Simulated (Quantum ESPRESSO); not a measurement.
The system is TaSe2.

```
Ta Se
1.0
     3.43000    0.00000    0.00000
    -1.71500    2.97047    0.00000
     0.00000    0.00000   12.71000
Ta Se
2 4
Direct
  0.00000 0.00000 0.75000
  0.00000 0.00000 0.25000
  0.66667 0.33333 0.88200
  0.33333 0.66667 0.38200
  0.66667 0.33333 0.61800
  0.33333 0.66667 0.11800
```

```yaml
Program: Quantum ESPRESSO 7.5
Task: single point
Functional: PBE
Potentials_or_basis: SSSP 1.3 efficiency PBE
Cutoff: 748 eV
Density_cutoff: 5987 eV
k_mesh: 9 × 9 × 2
Occupations: fermi-dirac, width 0.05 eV
Spin: no spin polarisation
```

On this cell: pressure 3.1 GPa; largest force 0.068 eV/Å; band gap on the k mesh none (metal or under the smearing width).

The same run follows on a disturbed copy (atoms moved at random, drawn with an rms of 0.05 Å):

```
CELL_PARAMETERS angstrom
3.43000 0.00000 0.00000
-1.71500 2.97047 0.00000
0.00000 0.00000 12.71000
ATOMIC_POSITIONS crystal
Ta 0.00259 0.99409 0.74905
Ta 0.98634 0.00051 0.24681
Se 0.67172 0.32500 0.88594
Se 0.33489 0.66974 0.38481
Se 0.67024 0.34213 0.62109
Se 0.33356 0.66451 0.12107
```

Question: What does the disturbed cell give?

Answer: The energy (extrapolated to zero smearing) moves by +18.7 meV/atom; pressure 3.2 GPa; largest force 1.669 eV/Å; band gap on the k mesh none (metal or under the smearing width).

Forces on the atoms (eV/Å):
```
Ta  -0.068  0.278  1.077
Ta   0.672 -0.014  1.528
Se  -0.059  0.014 -0.525
Se  -0.277 -0.033 -0.605
Se   0.119 -0.291 -0.555
Se  -0.387  0.047 -0.920
```

Stress tensor (GPa, compression positive):
```
 3.16  0.43 -0.18
 0.43  3.59  0.42
-0.18  0.42  2.71
```

Caveats: this functional lacks dispersion, which binds the layers, so the pressure and a relaxed spacing across them are unreliable (some runs).

Of two timed runs behind this (PBE single point; inputs of 6 atoms), the shorter needed 2.8 min of wall time and the longer 8.6 min, on one thread of Arm Neoverse V1. Launch command of the longer: `OMP_NUM_THREADS=1 pw.x -in pw.in > pw.out`. The hosts were shared with other jobs, which can slow a run.
